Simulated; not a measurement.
**Strain response of BiPd**

All numbers below come from an electronic-structure code, DFT PBEsol, scalar-relativistic, plane waves, PAW. Run with 420 eV cutoff, 12×12×10 k-mesh, Gaussian smearing of 0.10 eV, no spin polarisation.

Starting point, cell and atoms relaxed:

```yaml
crystal:
  lattice:
    - [4.25456, 0.00000, 0.00000]
    - [-2.12728, 3.68455, 0.00000]
    - [0.00000, 0.00000, 5.64250]
  atoms:
    - { symbol: Bi, position: [0.33333, 0.66667, 0.25000] }
    - { symbol: Bi, position: [0.66667, 0.33333, 0.75000] }
    - { symbol: Pd, position: [0.00000, 0.00000, 0.00000] }
    - { symbol: Pd, position: [0.00000, 0.00000, 0.50000] }
```

Deformation: shear that moves c along a by the strain times its height over the a-b plane, the cell held and the atoms relaxed, all within the symmetry that the strain leaves. Energies are extrapolated to zero smearing.

Spin–orbit coupling is left out, which can shift energies with elements as heavy as these.

```
strain (%)  ΔE (meV/atom) a (Å) b (Å) c (Å)
      +0.0            0.0  4.255  4.255  5.643
      +1.5            0.7  4.255  4.255  5.643
      +3.0            2.6  4.255  4.255  5.645
      +4.5            5.9  4.255  4.255  5.648
      +6.0           10.5  4.255  4.255  5.653
      +9.0           23.5  4.255  4.255  5.665
```

Problem. What stiffness (1/V) d²E/dε² at zero strain does a cubic fit over all points give?

Solution. A cubic fit gives (1/V) d²E/dε² = 41 GPa at zero strain (the shear constant for this plane and direction).

Wall time of the runs with 4 atoms in the input, where recorded: PBEsol single point, 20 s on one thread of Arm Neoverse V1; PBEsol relaxation (5 runs), 2 to 3.3 min each on one thread of Arm Neoverse V2. Launch command: `dft run input.yaml --threads 1 --pin off --max-ram 2560MiB --backend cpu --events-out ev --progress --plain --runs-dir out`. The times give a sense of scale, and aren't a controlled comparison. The hosts were shared, and the program was a development build.
